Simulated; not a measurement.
Input and command of a calculation (plane waves; scalar-relativistic PAW potentials unless the input names others):

```yaml
crystal:
  lattice:
    - [3.604304784, 0.0, 0.0]
    - [0.0, 3.604304784, 0.0]
    - [0.0, 0.0, 5.2639672632]
  atoms:
    - { symbol: Hf, position: [0.4607632082, 0.5392367918, 0.5] }
    - { symbol: Hf, position: [0.0, 0.0, 0.0] }
    - { symbol: O, position: [0.0, 0.5, 0.6932520948] }
    - { symbol: O, position: [0.5, 0.0, 0.8067479052] }
    - { symbol: O, position: [0.5, 0.0, 0.3067479052] }
    - { symbol: O, position: [0.0, 0.5, 0.1932520948] }
basis:
  ecutwfc: 420
kpoints:
  mp_grid: { grid: [6, 6, 4] }
hamiltonian:
  xc: pbe
scf:
  occupations: { method: gaussian, width: 0.05 }
  max_iter: 75
output:
  forces: true
  eigenvalues: true
  stress: true
magnetization:
  spin_polarized: many
```

```bash
dft run input.yaml --threads 1 --pin off --max-ram 2560MiB --backend cpu --events-out ev --progress --plain --runs-dir out
```

Q: What will the program do with this input?

A: The program refuses it, because of a value of the wrong type (magnetization.spin_polarized: not typed → "many"). Without that key it is accepted.

Abridged log:
```
Error: YAML parse error: error: line 27 column 19: invalid boolean (strict mode expects true/false)
  --> <input>:27:19
   |
25 |   stress: true
26 | magnetization:
27 |   spin_polarized: many
   |                   ^ invalid boolean (strict mode expects true/false)
```